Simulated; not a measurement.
The calculation used DFT PBE, scalar-relativistic, plane waves, PAW. Settings: cutoff 420 eV, Γ-centred meshes spaced at most about 0.3 Å⁻¹, and about 0.25 Å⁻¹ or finer for metals (2π included), Gaussian smearing. No spin polarisation in the final relaxations.

Temperature and zero-point effects are left out.

Two relaxed structures of SiRu:

A.

```cif
data_structure
_symmetry_space_group_name_H-M 'Pm-3m'
_symmetry_Int_Tables_number 221
_cell_length_a 2.9365
_cell_length_b 2.9365
_cell_length_c 2.9365
_cell_angle_alpha 90.000
_cell_angle_beta 90.000
_cell_angle_gamma 90.000
_cell_volume 25.32
loop_
_atom_site_label
_atom_site_type_symbol
_atom_site_symmetry_multiplicity
_atom_site_Wyckoff_symbol
_atom_site_fract_x
_atom_site_fract_y
_atom_site_fract_z
_atom_site_occupancy
Si1 Si 1 b 0.50000 0.50000 0.50000 1
Ru1 Ru 1 a 0.00000 0.00000 0.00000 1
```

B.

```cif
data_structure
_symmetry_space_group_name_H-M 'P2_13'
_symmetry_Int_Tables_number 198
_cell_length_a 4.7364
_cell_length_b 4.7364
_cell_length_c 4.7364
_cell_angle_alpha 90.000
_cell_angle_beta 90.000
_cell_angle_gamma 90.000
_cell_volume 106.25
loop_
_atom_site_label
_atom_site_type_symbol
_atom_site_symmetry_multiplicity
_atom_site_Wyckoff_symbol
_atom_site_fract_x
_atom_site_fract_y
_atom_site_fract_z
_atom_site_occupancy
Si1 Si 4 a 0.16250 0.33750 0.66250 1
Ru1 Ru 4 a 0.87094 0.62906 0.37094 1
```

Task: Which form is favoured at zero pressure, and by what margin per atom?

Result: They are level within the accuracy (6 meV/atom apart, with B the lower in these runs). A has the caesium chloride type, space group Pm-3m (No. 221), 12.7 Å³/atom and no gap on its mesh; B has the FeSi (B20) type, space group P2_13 (No. 198), 13.3 Å³/atom and a gap of 0.23 eV. Counting Si atoms around Ru (those within 1.25 times the shortest such distance or 1.15 times the sum of covalent radii; a plus sign parts nearer from farther groups), A has Ru 8 and B has Ru 4+3. In A, around Si lie 8 Ru at 2.54 Å and 6 Si at 2.94 Å; Ru is surrounded by 8 Si at 2.54 Å and 6 Ru at 2.94 Å. In B, Si is surrounded by 4 Ru at 2.39–2.43 Å, 3 Ru at 2.72 Å and 6 Si at 2.94 Å; Ru is surrounded by 4 Si at 2.39–2.43 Å, 3 Si at 2.72 Å and 6 Ru at 2.90 Å. Origin: A is a Materials Project cell, relaxed; B is a Materials Project cell, relaxed.

For metals, differences of a few meV/atom aren't resolved. Kohn–Sham gaps at this level usually fall short of measured ones.

Time and hardware: of two of the runs behind this (PBE cell relaxation; inputs of 2 to 8 atoms), the shorter took 12 s of wall time and the longer 26 s, on one thread of Intel Xeon Platinum 8488C (Sapphire Rapids). Launch command: `dft run input.yaml --threads 1 --pin off --max-ram 2560MiB --backend cpu --events-out ev --progress --plain --runs-dir out`. The hosts were shared, so the times are rough. The program was a development build.
